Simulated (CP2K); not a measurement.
The system is HfS2.

```
CELL_PARAMETERS angstrom
3.63966 0.00000 0.00000
-1.81983 3.15204 0.00000
0.00000 0.00000 6.05556
ATOMIC_POSITIONS crystal
Hf 0.00000 0.00000 0.00000
S 0.33333 0.66667 0.23605
S 0.66667 0.33333 0.76395
```

The cell is a database's computed one.

Base run:

| Property | Result |
| --- | --- |
| Program | CP2K 2026.2 |
| Functional | PBE |
| Potentials or basis | GTH_POTENTIALS Hf GTH-PBE-q12, S GTH-PBE-q6; DZVP-MOLOPT-SR-GTH basis |
| Density cutoff | 6123 eV |
| k mesh | 7 × 7 × 4 |
| Occupations | fermi-dirac, width 0.05 eV |
| Spin | no spin polarisation |
| Hubbard terms | Hf d U = 2.0 eV |

Its results: band gap on the k mesh 1.64 eV, indirect (least direct gap 2.33 eV); largest force 0.127 eV/Å.

Question: The run is repeated on the same cell with these changes: hubbard terms from Hf d U = 2.0 eV to none. What comes out?

Answer: Band gap on the k mesh 1.35 eV, indirect (least direct gap 2.02 eV); largest force 0.059 eV/Å.

The U term pushes filled and empty states of the shell apart.

Caveats: spin-orbit coupling is left out, which moves the levels of the heavy elements; an odd mesh through Γ misses points on the zone boundary, where band edges often lie; the basis of atomic orbitals isn't converged, which shifts pressures, moduli and gaps; this program's U acts on Mulliken populations of all basis functions of the shell, so it isn't the U of plane-wave codes (some runs); energies scatter by some meV and the pressure isn't listed (some runs).

Cost: two timed runs behind this (inputs of 3 atoms) needed 20 s of wall time each, on one thread of Arm Neoverse V2. Launch command: `OMP_NUM_THREADS=1 cp2k.psmp -i hfs2_pdos.inp -o hfs2_pdos.out`. The hosts were shared with other jobs, which can slow a run.
